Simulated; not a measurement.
# YPH4O6: 17O NMR of the central transition

Cell: a Materials Project structure (computed, not necessarily an observed phase), taken as it stands.

Space group C2/c (No. 15); a = 6.2492, b = 15.0481, c = 5.6122 Å, β = 115.36°.

```
site  Wyckoff  site symmetry       x       y       z
   Y       4e              2  0.5000  0.6720  0.2500
  H3       8f              1  0.2368  0.0839  0.7549
  H7       8f              1  0.2401  0.0024  0.5730
   P       4e              2  0.5000  0.1677  0.2500
 O13       8f              1  0.7209  0.1113  0.4223
 O17       8f              1  0.5883  0.2264  0.0824
 O21       8f              1  0.2095  0.0672  0.5726
```

One atom of each set is listed; the run and its k-mesh use a cell of 24 atoms with edges of 8.15, 8.15, 5.61 Å.

Method: Kohn–Sham DFT, r2SCAN, plane waves and PAW, scalar-relativistic, 500 eV cutoff, Γ-centred 5×5×5 k-points, Fermi–Dirac smearing 0.02 eV.

17O has I = 5/2 and Q = -25.58 mb (Pyykkö 2018); at 18.8 T its Larmor frequency is ν₀ = 108.6 MHz. Only the quadrupole interaction is simulated: positions count from each site's isotropic chemical shift, and shift anisotropy, dipolar and J coupling are left out, though they dominate static lines narrower than about 10 kHz.

**Question.** Give C_Q, η, the quadrupolar product P_Q = |C_Q|(1 + η²/3)^½, the second-order isotropic shift and the breadth of the pattern (static powder) for each O site.

**Answer.** 

```csv
site,first shell,C_Q (MHz),η,P_Q (MHz),δ_QIS (ppm),breadth (kHz)
O13,"1 P at 1.55 Å; also 2 H at 1.73–1.76 Å, 1 Y at 2.50 Å",-5.06,0.19,5.09,-13.2,8.60
O17,"1 P at 1.55 Å, 2 Y at 2.29–2.47 Å",-5.21,0.24,5.26,-14.1,9.48
O21,"2 H at 0.99 Å, angle 107°; also 1 Y at 2.33 Å",8.90,0.69,9.58,-46.7,37.0
```

δ_QIS = −(ν_Q²/30ν₀²)[I(I+1) − 3/4](1 + η²/3) × 10⁶ ppm with ν_Q = 3|C_Q|/[2I(2I−1)]; it falls as 1/B₀² in ppm, and the breadth as 1/B₀ in kHz.

At O13 V_zz points along its bond to P (within 3°). At O17 V_zz points along its shortest bond, to P (within 2°). At O21 V_zz stands upright on the plane of its two bonds (within 3°).

The largest force is 0.6 eV/Å, so the atoms aren't at the calculated equilibrium and relaxing them would move these values. Without spin–orbit coupling (the program notes it for Y) the gradients can shift by some per cent, and by up to a factor of two, as the program warns.

Timing: the run behind this (24 atoms in its input) needed 78 s (wall time) on one thread of Intel Xeon 6975P-C (Granite Rapids). The command was `dft run input.yaml --threads 1 --pin off --max-ram 2560MiB --backend cpu --events-out ev --progress --plain --runs-dir out`. The host was shared with other jobs. The program was a development build.
